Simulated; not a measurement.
Runs of the program on W. The structure is cubic, space group Fm-3m (No. 225). The conventional cell has a = 4.060 Å, b = 4.060 Å, c = 4.060 Å, α = 90.00°, β = 90.00°, γ = 90.00°. W (site symmetry m-3m) is surrounded by 12 W at 2.87 Å. This isn't the form of W at room conditions, which is bcc.

```csv
task,level,spin,U,cell,cutoff (eV),smearing,hubbard projectors,double counting,other keys,gap on the mesh (eV),pressure (GPa)
density of states,BLYP+D3(BJ),off,-,volume scaled by 0.8,699,cold 0.05 eV,-,-,basis.ecutwfc = 51.4 Ry,none,(a)
ladder of functionals,RPBE+U,"SOC, no magnetisation",W d U = 3.5 eV,as given,420,fermi-dirac 0.15 eV,ortho-atomic (the default),amf,-,none,6.1
density of states,RPBE+D3(BJ),"SOC, no magnetisation",-,as given,420,methfessel-paxton 0.1 eV,-,-,scf.initial_density.chi_scale = 0.3; scf.n_extra_bands = 8,none,-44.5
electrostatic potential,r2SCAN+U,off,W d U = 3.0 eV,as given,500,gaussian 0.15 eV,ortho-atomic (the default),amf,basis.xc_grid = 2; scf.initial_density.chi_scale = 0; …,none,-8.8
```

Alike in all rows: potentials or basis built-in PAW; k mesh 11 × 11 × 11.

Problem. Estimate the missing entries.

Solution. (a) 77.2.

Caveats: the PAW data sets come from PBE, with cores solved anew for the run's functional, which leaves a small shift of forces and pressure; pairwise dispersion overbinds metals, which lowers pressure and volume (some runs); U without spin polarisation on a metal has little footing (some runs); the U is typed as a test and isn't derived for this compound (some runs); the pressure on the cell as given is tens of GPa (some runs).

A k mesh can miss the band edges, and rows without SOC leave out spin-orbit coupling on W.

A gap of «none» marks a metal or a gap under the smearing width.

Time and hardware: 4 timed runs behind this took 2.1 to 8.6 s of wall time each, on one thread of Arm Neoverse V2. Launch command: `dft run input.yaml --threads 1 --pin off --max-ram 2560MiB --backend cpu --events-out ev --progress --plain --runs-dir out`. The hosts were shared, and the program was a development build.
